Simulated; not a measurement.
# Na3RhN6O12: checks on the settings of a gradient run

Aim: follow the field gradients at the nuclei of Na3RhN6O12 through further changes. The cell is a structure deposited in the COD. Its positions were relaxed in an earlier run. Planned: a check of dr2_threshold; a check of dr2_threshold with symmetry.

Method: DFT, PBE, plane-wave PAW, default files, scalar-relativistic, as far as a step names no other.

## 1. The starting structure

The structure is trigonal, space group R-3m (No. 166). Conventional cell: a = 7.960 Å, b = 7.960 Å, c = 14.819 Å, α = 90.00°, β = 90.00°, γ = 120.00°. Na (site symmetry -3m) is surrounded by 12 O at 2.60 to 2.88 Å. Around Na (site symmetry 3m) lie 6 O at 2.33 to 2.34 Å. Around Rh (site symmetry -3m) lie 6 N at 2.08 Å. N (site symmetry m) is surrounded by 2 O at 1.24 Å. O (site symmetry m) has 1 N at 1.24 Å as nearest neighbours.

As a file:

```
CELL_PARAMETERS angstrom
3.98006 2.29789 4.93972
-3.98006 2.29789 4.93972
0.00000 -4.59578 4.93972
ATOMIC_POSITIONS crystal
Na 0.50000 0.50000 0.50000
Na 0.26634 0.26634 0.26634
Na 0.73366 0.73366 0.73366
Rh 0.00000 0.00000 0.00000
N 0.20327 0.20327 0.82478
N 0.82478 0.20327 0.20327
N 0.20327 0.82478 0.20327
N 0.79673 0.79673 0.17522
N 0.79673 0.17522 0.79673
N 0.17522 0.79673 0.79673
O 0.28521 0.28521 0.91107
O 0.91107 0.28521 0.28521
O 0.28521 0.91107 0.28521
O 0.71479 0.71479 0.08893
O 0.71479 0.08893 0.71479
O 0.08893 0.71479 0.71479
O 0.24331 0.24331 0.62592
O 0.62592 0.24331 0.24331
O 0.24331 0.62592 0.24331
O 0.75669 0.75669 0.37408
O 0.75669 0.37408 0.75669
O 0.37408 0.75669 0.75669
```

The earlier run gave: gap on the mesh 2.70 eV, largest force 0.010 eV/Å, pressure 1.9 GPa.

The printed gradients, by site:

```tsv
site	atoms	first shell	V_zz (10²¹ V/m²)	η	C_Q (MHz)
Na1	1	12 O at 2.60–2.88 Å	-0.29	0.00	-0.739 (²³Na)
Na2	2, 3	6 O at 2.33–2.34 Å	-0.82	0.00	-2.06 (²³Na)
Rh	4	6 N at 2.08 Å	-0.66	0.00	–
N	5, 6, 7, 8, …	2 O at 1.24 Å, 1 Rh at 2.08 Å; also 6 O at 3.00–3.24 Å, 2 Na at 3.15–3.30 Å	-6.49	0.03	-3.21 (¹⁴N)
O11	11, 12, 13, 14, …	1 N at 1.24 Å; also 2 Na at 2.33–2.88 Å, 1 Rh at 2.93 Å	-19.52	0.64	12.1 (¹⁷O)
O17	17, 18, 19, 20, …	1 N at 1.24 Å; also 2 Na at 2.34–2.60 Å, 1 Rh at 2.89 Å	-19.54	0.73	12.1 (¹⁷O)
```

C_Q = eQV_zz/h, which is 24.18 MHz for Q = 1 b and V_zz = 10²¹ V/m²; η = (V_xx − V_yy)/V_zz. Nuclear quadrupole moments: year-2017 set (Pyykkö). A dash under C_Q marks elements without a common quadrupolar isotope.

## 2. A check on settings: scf.convergence.dr2_threshold = 1e-06

input.yaml reads:

```yaml
crystal:
  lattice:
    - [3.9800636467, 2.2978908178, 4.939716607]
    - [-3.9800636467, 2.2978908178, 4.939716607]
    - [0.0, -4.5957816357, 4.939716607]
  atoms:
    - { symbol: Na, position: [0.5, 0.5, 0.5] }
    - { symbol: Na, position: [0.2663360713, 0.2663360713, 0.2663360713] }
    - { symbol: Na, position: [0.7336639287, 0.7336639287, 0.7336639287] }
    - { symbol: Rh, position: [0.0, 0.0, 0.0] }
    - { symbol: "N", position: [0.2032697151, 0.2032697151, 0.8247834296] }
    - { symbol: "N", position: [0.8247834296, 0.2032697151, 0.2032697151] }
    - { symbol: "N", position: [0.2032697151, 0.8247834296, 0.2032697151] }
    - { symbol: "N", position: [0.7967302849, 0.7967302849, 0.1752165704] }
    - { symbol: "N", position: [0.7967302849, 0.1752165704, 0.7967302849] }
    - { symbol: "N", position: [0.1752165704, 0.7967302849, 0.7967302849] }
    - { symbol: O, position: [0.2852078283, 0.2852078283, 0.9110710675] }
    - { symbol: O, position: [0.9110710675, 0.2852078283, 0.2852078283] }
    - { symbol: O, position: [0.2852078283, 0.9110710675, 0.2852078283] }
    - { symbol: O, position: [0.7147921717, 0.7147921717, 0.0889289325] }
    - { symbol: O, position: [0.7147921717, 0.0889289325, 0.7147921717] }
    - { symbol: O, position: [0.0889289325, 0.7147921717, 0.7147921717] }
    - { symbol: O, position: [0.243307943, 0.243307943, 0.6259189602] }
    - { symbol: O, position: [0.6259189602, 0.243307943, 0.243307943] }
    - { symbol: O, position: [0.243307943, 0.6259189602, 0.243307943] }
    - { symbol: O, position: [0.756692057, 0.756692057, 0.3740810398] }
    - { symbol: O, position: [0.756692057, 0.3740810398, 0.756692057] }
    - { symbol: O, position: [0.3740810398, 0.756692057, 0.756692057] }
kpoints:
  mp_grid: { grid: [3, 3, 3] }
scf:
  occupations: { method: fermi_dirac, width: 0.02 }
  convergence: { dr2_threshold: 1.0e-06 }
hamiltonian:
  xc: pbe
  pseudopotentials: { kind: paw }
output:
  forces: true
  stress: true
  populations: true
  efg:
    quadrupole_moments_barn: { Na: 0.104, "N": 0.02044, O: -0.02558 }
    contact_densities: true
  write_density: true
  write_potential: true
  elf: true
  volumetric_format: npy
```

The run is started by

```sh
$ dft run input.yaml --threads 1 --pin off --max-ram 3072MiB --backend cpu --events-out ev --progress --plain --runs-dir out
```

The program printed:

```text
Warning: scf.convergence.dr2_threshold = 1e-6 eV is looser than this run's default, which is 1e-7 eV or tighter. The error in the forces grows as the threshold's square root, so leave the key out unless less accurate forces are enough
Warning: output.stress: scf.convergence.dr2_threshold = 1e-6 eV is looser than the 2.2e-9 eV advised for a printed stress (1e-10 eV for each atom of the cell: 22). What an SCF threshold leaves in a stress goes as its square root, and in the free energy as the threshold itself, and one threshold admits the most on a small cell: of the crystals measured, under no hybrid functional and no lock of the moments, on runs that ended without the residual-converged pass, on stresses that held no estimate of that error, the worst erred by over 100 MPa in a component at 1e-7 eV an atom and by under 5 at 1e-10. Set scf.convergence.dr2_threshold to 2.2e-9 eV or tighter. The threshold is an SCF's pass mark: one that does not reach it within its budget of iterations ends unconverged, or closes short of it on a stop that the run arms, and scf.convergence.dr2_threshold's page says what that costs each kind of run
Warning: RAYON_NUM_THREADS=1 ignored (pool sized by the plan → 1); use --threads N
Rh: output.efg is read without spin–orbit coupling, which moves field gradients at and beside such atoms by some per cent and up to a factor of two; PAW files take it under magnetization.noncollinear and magnetization.spin_orbit
Engine: dft, aarch64-unknown-linux-gnu
Pseudopotentials: kind: paw
Pseudopotential: Na, paw, valence charge 9, recommended cutoff 420 eV (normal), Na.paw
Pseudopotential: Rh, paw, valence charge 17, recommended cutoff 420 eV (normal), Rh.paw
Pseudopotential: N, paw, valence charge 5, recommended cutoff 420 eV (normal), N.paw
Pseudopotential: O, paw, valence charge 6, recommended cutoff 420 eV (normal), O.paw
Functional definition: PBE
  parameter kappa = 0.804
  parameter beta = 0.06672455060314922
  exchange = pbe_x(kappa = kappa, mu = beta*pi^2/3)
  correlation = pbe_c(beta = beta)
Crystal: 22 atoms, lattice volume = 271.065 Å³
Basis set: ecut = 420 eV, 5261 PW (Γ), exchange–correlation on 96×96×96 points (8 copies of the dense FFT grid, shifted against one another)
Bands: 95, of which v1, the nominal top of the filled ones, is band 73 counted from 1 (72 counted from 0)
Symmetry: 12 space group operations
Space group: R-3m (ITA 166), of the structure as read, at distance tolerance 6.5e-5 Å
k-points: 6 of 27
Non-local potential: Na, projectors of the file, l = 0: 3, l = 1: 2, l = 2: 1
Non-local potential: Rh, projectors of the file, l = 0: 3, l = 1: 2, l = 2: 2, l = 3: 1
Non-local potential: N, projectors of the file, l = 0: 2, l = 1: 2, l = 2: 1
Non-local potential: O, projectors of the file, l = 0: 2, l = 1: 2, l = 2: 1
PAW form: soft (Blöchl's): semilocal exchange-correlation on the pseudo side does not see the compensation charge
PAW one-centre angular grid: Na, 110 points (default); XC on 64 Gauss nodes
PAW one-centre angular grid: Rh, 590 points (default); XC on 64 Gauss nodes
PAW one-centre angular grid: N, 110 points (default); XC on 64 Gauss nodes
PAW one-centre angular grid: O, 110 points (default); XC on 64 Gauss nodes
Initial density: superposition of atomic densities (neutral atoms: chi_scale 0, normalization atom), corrected by the library's trained network
Initial wavefunctions: pseudopotential atomic-orbital guess
Functional: x = pbe(κ = 0.804, μ = 0.2195149727645171), c = pbe(β = 0.06672455060314922)
SCF iter   1: F=—  HF=-19961.606561 eV  |F-HF|=—  |Δ(HF+E_count)|=         —  Δρ=6.49e-3  dr2=6.17e-2  ethr=1.77e-3  ⟨swp⟩=6.5  Hψ=2292  notcnv=0  defer=24
preconditioner: auto → Resta (q_TF=auto, 2.461 Å⁻¹)  ε∞=3.2  [insulator: Δε(μ)=2.692 eV  Ē_g=17.660 eV  σ=0.020 eV  W_gap=1.00  n_scr=68 (ndim 8)  ℏωp=25.9 eV  f_vac=0.160  D(μ)=0.00/eV (n_scr^D=0)  ε∞_Penn≈3.2]
SCF iter   2: F=—  HF=-19961.607637 eV  |F-HF|=—  |Δ(HF+E_count)|=   1.08e-3  Δρ=3.83e-3  dr2=3.49e-2  ethr=4.23e-5  ⟨swp⟩=3.0  Hψ=1134  notcnv=0  defer=84
SCF iter   3: F=—  HF=-19961.605879 eV  |F-HF|=—  |Δ(HF+E_count)|=   1.76e-3  Δρ=2.10e-3  dr2=8.47e-3  ethr=2.39e-5  ⟨swp⟩=2.0  Hψ=948  notcnv=0  defer=84
SCF iter   4: F=—  HF=-19961.606226 eV  |F-HF|=—  |Δ(HF+E_count)|=   3.47e-4  Δρ=9.84e-4  dr2=2.18e-3  ethr=5.80e-6  ⟨swp⟩=2.7  Hψ=781  notcnv=0  defer=84
SCF iter   5: F=—  HF=-19961.606188 eV  |F-HF|=—  |Δ(HF+E_count)|=   3.77e-5  Δρ=2.37e-4  dr2=2.26e-4  ethr=1.49e-6  ⟨swp⟩=2.0  Hψ=715  notcnv=0  defer=84
SCF iter   6: F=—  HF=-19961.605958 eV  |F-HF|=—  |Δ(HF+E_count)|=   2.30e-4  Δρ=1.79e-4  dr2=9.18e-5  ethr=1.55e-7  ⟨swp⟩=2.0  Hψ=792  notcnv=0  defer=84
SCF iter   7: F=—  HF=-19961.605949 eV  |F-HF|=—  |Δ(HF+E_count)|=   9.47e-6  Δρ=4.78e-5  dr2=5.02e-6  ethr=6.29e-8  ⟨swp⟩=2.0  Hψ=683  notcnv=0  defer=84
SCF iter   8: F=-19961.605951 eV  HF=-19961.605951 eV  |F-HF|=2.26e-7  |Δ(HF+E_count)|=   1.82e-6  Δρ=1.61e-5  dr2=5.16e-7  ethr=6.85e-10  ⟨swp⟩=17.5  Hψ=4690  notcnv=0
SCF 1 converged in 8 iterations: F = -19961.605951 eV  dr2 = 5.16e-7
SCF converged after 8 iterations
Free energy (F): -19961.605951 eV
Harris-Foulkes:  -19961.605951 eV  (|F-HF|=2.26e-7)
Internal energy: -19961.605951 eV  (E = F + TS)
E sigma→0 (E₀):  -19961.605951 eV
Fermi energy:    4.391731 eV
--- Per-component energies (eV) ---
  E_band       = -1622.552211
  E_kinetic    = 3806.672302
  E_local      = -14184.176116  (includes V_loc(G=0)·N_el)
  E_nonlocal   = 1554.798934
  E_hartree    = 5060.944073
  E_xc         = -1566.260943
  E_vxc        = -1991.468314  (∫ρ·V_xc dr)
  E_paw        = -7033.874480  (= ΣΔE_a)
  E_vpaw       = -930.290221  (= ΣTr[D̂ρ^β])
  E_aug_tail   = 0.031182  (compensation charges beyond the density's cutoff)
  E_ewald      = -7599.740901
  E_smearing   = -0.000000  (= −TS)
  E_closure    = 0.000000  (closes the sum)
  Σ components = -19961.605951   (vs F -19961.605951, Δ=0.00e0)
--- Forces (eV/Å), atoms counted from 1 ---
  atom   1  Na     0.00000000     0.00000000    -0.00000000
  atom   2  Na     0.00000000     0.00000000    -0.01032710
  atom   3  Na    -0.00000000    -0.00000000     0.01032710
  atom   4  Rh    -0.00000000     0.00000000     0.00000000
  atom   5  N      0.00000000     0.00439305    -0.00577444
  atom   6  N     -0.00380450    -0.00219653    -0.00577444
  atom   7  N      0.00380450    -0.00219653    -0.00577444
  atom   8  N     -0.00000000    -0.00439305     0.00577444
  atom   9  N     -0.00380450     0.00219653     0.00577444
  atom  10  N      0.00380450     0.00219653     0.00577444
  atom  11  O     -0.00000000    -0.00181694     0.00270087
  atom  12  O      0.00157352     0.00090847     0.00270087
  atom  13  O     -0.00157352     0.00090847     0.00270087
  atom  14  O      0.00000000     0.00181694    -0.00270087
  atom  15  O      0.00157352    -0.00090847    -0.00270087
  atom  16  O     -0.00157352    -0.00090847    -0.00270087
  atom  17  O      0.00000000    -0.00669433     0.00452579
  atom  18  O      0.00579746     0.00334716     0.00452579
  atom  19  O     -0.00579746     0.00334716     0.00452579
  atom  20  O      0.00000000     0.00669433    -0.00452579
  atom  21  O      0.00579746    -0.00334716    -0.00452579
  atom  22  O     -0.00579746    -0.00334716    -0.00452579
  max |Σ_I F_I| component: 3.47e-18 eV/Å
--- Stress (GPa, compression-positive) ---
        1.923858      -0.000000      -0.000000
        0.000000       1.923858       0.000000
       -0.000000       0.000000       1.906641
  P = ⅓ Tr σ = 1.9181 GPa (19.181 kbar)
--- PAW observables at the nuclei: V_zz in 10²¹ V/m², potentials from the cell's mean, atoms counted from 1 ---
  atom   1  Na V_zz =    -0.293796   η = 0.0000   by run symmetry: allowed   C_q = -0.7388 MHz
            electrostatic potential = -976.787743 V   contact ρ = 5903.974167 e/Å³
  atom   2  Na V_zz =    -0.820996   η = 0.0000   by run symmetry: allowed   C_q = -2.0646 MHz
            electrostatic potential = -976.856979 V   contact ρ = 5903.943049 e/Å³
  atom   3  Na V_zz =    -0.820996   η = 0.0000   by run symmetry: allowed   C_q = -2.0646 MHz
            electrostatic potential = -976.856979 V   contact ρ = 5903.943049 e/Å³
  atom   4  Rh V_zz =    -0.658744   η = 0.0000   by run symmetry: allowed
            electrostatic potential = -7008.973766 V   contact ρ = 789874.513309 e/Å³
  atom   5  N  V_zz =    -6.492851   η = 0.0280   by run symmetry: allowed   C_q = -3.2090 MHz
            electrostatic potential = -504.924051 V   contact ρ = 1415.576546 e/Å³
  atom   6  N  V_zz =    -6.492851   η = 0.0280   by run symmetry: allowed   C_q = -3.2090 MHz
            electrostatic potential = -504.924051 V   contact ρ = 1415.576546 e/Å³
  atom   7  N  V_zz =    -6.492851   η = 0.0280   by run symmetry: allowed   C_q = -3.2090 MHz
            electrostatic potential = -504.924051 V   contact ρ = 1415.576546 e/Å³
  atom   8  N  V_zz =    -6.492851   η = 0.0280   by run symmetry: allowed   C_q = -3.2090 MHz
            electrostatic potential = -504.924051 V   contact ρ = 1415.576546 e/Å³
  atom   9  N  V_zz =    -6.492851   η = 0.0280   by run symmetry: allowed   C_q = -3.2090 MHz
            electrostatic potential = -504.924051 V   contact ρ = 1415.576546 e/Å³
  atom  10  N  V_zz =    -6.492851   η = 0.0280   by run symmetry: allowed   C_q = -3.2090 MHz
            electrostatic potential = -504.924051 V   contact ρ = 1415.576546 e/Å³
  atom  11  O  V_zz =   -19.524690   η = 0.6434   by run symmetry: allowed   C_q = +12.0764 MHz
            electrostatic potential = -617.337380 V   contact ρ = 2159.903036 e/Å³
  atom  12  O  V_zz =   -19.524690   η = 0.6434   by run symmetry: allowed   C_q = +12.0764 MHz
            electrostatic potential = -617.337380 V   contact ρ = 2159.903036 e/Å³
  atom  13  O  V_zz =   -19.524690   η = 0.6434   by run symmetry: allowed   C_q = +12.0764 MHz
            electrostatic potential = -617.337380 V   contact ρ = 2159.903036 e/Å³
  atom  14  O  V_zz =   -19.524690   η = 0.6434   by run symmetry: allowed   C_q = +12.0764 MHz
            electrostatic potential = -617.337380 V   contact ρ = 2159.903036 e/Å³
  atom  15  O  V_zz =   -19.524690   η = 0.6434   by run symmetry: allowed   C_q = +12.0764 MHz
            electrostatic potential = -617.337380 V   contact ρ = 2159.903036 e/Å³
  atom  16  O  V_zz =   -19.524690   η = 0.6434   by run symmetry: allowed   C_q = +12.0764 MHz
            electrostatic potential = -617.337380 V   contact ρ = 2159.903036 e/Å³
  atom  17  O  V_zz =   -19.538701   η = 0.7324   by run symmetry: allowed   C_q = +12.0851 MHz
            electrostatic potential = -617.388839 V   contact ρ = 2159.452045 e/Å³
  atom  18  O  V_zz =   -19.538701   η = 0.7324   by run symmetry: allowed   C_q = +12.0851 MHz
            electrostatic potential = -617.388839 V   contact ρ = 2159.452045 e/Å³
  atom  19  O  V_zz =   -19.538701   η = 0.7324   by run symmetry: allowed   C_q = +12.0851 MHz
            electrostatic potential = -617.388839 V   contact ρ = 2159.452045 e/Å³
  atom  20  O  V_zz =   -19.538701   η = 0.7324   by run symmetry: allowed   C_q = +12.0851 MHz
            electrostatic potential = -617.388839 V   contact ρ = 2159.452045 e/Å³
  atom  21  O  V_zz =   -19.538701   η = 0.7324   by run symmetry: allowed   C_q = +12.0851 MHz
            electrostatic potential = -617.388839 V   contact ρ = 2159.452045 e/Å³
  atom  22  O  V_zz =   -19.538701   η = 0.7324   by run symmetry: allowed   C_q = +12.0851 MHz
            electrostatic potential = -617.388839 V   contact ρ = 2159.452045 e/Å³
--- Band table (eV; the first three rows and the last of 6) ---
  k-point 0: bands = ["-75.0582", "-46.1762", "-46.1762", "-46.1564", "-42.9928", "-42.9928", "-42.8938", "-21.5896", "-21.4370", "-21.4370", "-21.3496", "-21.3496", "-21.3482", "-18.1732", "-18.1635", "-18.1489", "-18.1489", "-18.1482", "-18.1482", "-18.0717", "-18.0717", "-18.0580", "-17.0581", "-16.9558", "-16.9558", "-16.9165", "-16.8997", "-16.8997", "-7.8584", "-7.1429", "-7.1429", "-7.0971", "-6.9669", "-6.9669", "-4.9713", "-4.2257", "-4.2257", "-4.0424", "-4.0424", "-4.0039", "-4.0039", "-3.9660", "-3.9588", "-3.8073", "-3.7329", "-3.6716", "-3.6716", "-3.6360", "-3.6360", "-2.9904", "-2.9904", "-2.8131", "0.7324", "0.7324", "0.7808", "1.1040", "1.1497", "1.1497", "1.3107", "1.3107", "1.5278", "1.5278", "1.5288", "1.6173", "1.8338", "2.1070", "2.1070", "2.3620", "2.3620", "2.4686", "2.6886", "2.6886", "2.7932", "5.9134", "5.9134", "6.1364", "6.2418", "6.2418", "6.4998", "6.6255", "6.6255", "9.6456", "11.4821", "12.0436", "12.5832", "12.7409", "12.7409", "12.9344", "13.9496", "13.9496", "13.9735", "13.9735", "14.3595", "14.3595", "14.6593"]
[... 3 lines left out ...]
--- Löwdin populations: 22 sites ---
  site symbol       q [e]
     0     Na      8.3222
     1     Na      8.2569
     2     Na      8.2569
     3     Rh     16.2383
     4      N      4.6020
     5      N      4.6020
     6      N      4.6020
     7      N      4.6020
     8      N      4.6020
     9      N      4.6020
    10      O      6.3324
    11      O      6.3324
    12      O      6.3324
    13      O      6.3324
    14      O      6.3324
    15      O      6.3324
    16      O      6.3715
    17      O      6.3715
    18      O      6.3715
    19      O      6.3715
    20      O      6.3715
    21      O      6.3715
  spilling = 0.007469 (of n_electrons = 146.000000)
```

Wall time 24 s (1 thread of Arm Neoverse V1, shared host); peak memory 0.63 GiB.

State: gap on the mesh 2.70 eV, largest force 0.010 eV/Å, pressure 1.9 GPa.

Against step 1 (V_zz in 10²¹ V/m²):

| site | atoms | V_zz, PBE relaxed | V_zz, dr2_threshold 1e-06 | η, PBE relaxed | η, dr2_threshold 1e-06 |
| --- | --- | --- | --- | --- | --- |
| Na1 | 1 | -0.29 | -0.29 | 0.00 | 0.00 |
| Na2 | 2, 3 | -0.82 | -0.82 | 0.00 | 0.00 |
| Rh | 4 | -0.66 | -0.66 | 0.00 | 0.00 |
| N | 5, 6, 7, … | -6.49 | -6.49 | 0.03 | 0.03 |
| O11 | 11, 12, 13, … | -19.52 | -19.52 | 0.64 | 0.64 |
| O17 | 17, 18, 19, … | -19.54 | -19.54 | 0.73 | 0.73 |

The sizes of the gradients above 0.15 moved by 0.0 % in the median, 0.5 % at the site that moves most (small gradients counted from 0.15; Rh, -0.662 to -0.659). The free energy stayed within 0.1 meV/atom.

Density in a lattice plane of the grid's cell (edges 6.75 and 6.75 Å, at 0.266 of the third edge), which holds Na and O.

Ten even steps from '0' (0.01 e/Å³) to '9' (16.85 e/Å³):
```
000001332000000000000000
000001233100000000000000
000011122100000000000000
000011100000000000110000
000011000000000000111000
000011100000000000000000
000013320000000000000000
000013321000000000000000
000001110000000000000000
000000000000000000000000
000000000000000000000000
000000000000000000000000
000001210000000000001221
100015972000012210001343
100004994000013421011233
000000342000002321111111
000000000000000110011000
000000000000000000000000
000000000000000000000000
000000110000000000000000
```
Columns run along the first of these edges and rows up along the second, over one cell in 24 and 20 even steps from the bottom left corner. Atoms in the plane (fractional): Na at (0.27, 0.27), O at (0.29, 0.91), O at (0.91, 0.29).

ELF in the same plane.

Ten even steps from ' ' (0.00) to '@' (0.91):
```
..::::--++%%####%%%%##::        ....            
..==******##++--##@@%%==      ..--==--::..      
..++%%%%##%%%%##%%@@%%++      ..==####++--..    
  ::**##**++**++**####--      ..--##%%%%**--..  
    --**####**--....::          ..==##%%##++::  
    --**######++::          ....  ..--****++--  
  ..**%%%%++++%%%%++..      ::--::  ..::----::  
  ..**@@@@##**%%@@%%++      ..::::..            
    ==%%@@@@%%@@@@%%++..        ..              
      --**##%%%%%%**::                          
..          ..::::..      ....      ..--++**++--
++..    ..::..        ..==####++..  ::**@@@@%%##
%%++  ..++******--    --##@@@@@@++....**%%%%%%@@
@@%%....++++--++**::  --%%@@@@@@%%==::++##++==%%
@@@@--  ==**----**==  ::%%%%##++**##****%%##++%%
@@%%==  ..++******==  ..##@@%%****%%##++**%%##%%
++==::      ::----::    ++%%@@@@%%######**##++==
..      ..::..          ..++####**====##%%%%++::
      ..**@@@@##++::        ..::......--++**==..
      ::##@@@@@@@@##==                    ....  
```
Columns run along the first of these edges and rows up along the second, over one cell in 24 and 20 even steps from the bottom left corner. Atoms in the plane (fractional): Na at (0.27, 0.27), O at (0.29, 0.91), O at (0.91, 0.29).

Both are smooth fields of the valence electrons: close to the nuclei they are not physical.

Maxima of ELF outside the ion cores: 0.93 in the shell around N, 0.6 Å from N; 0.92 beside O, off the lines to its neighbours, 0.7 Å from O; 0.82 on the N–O line, 0.6 Å from N.

(Continued in part 2 of 2.)
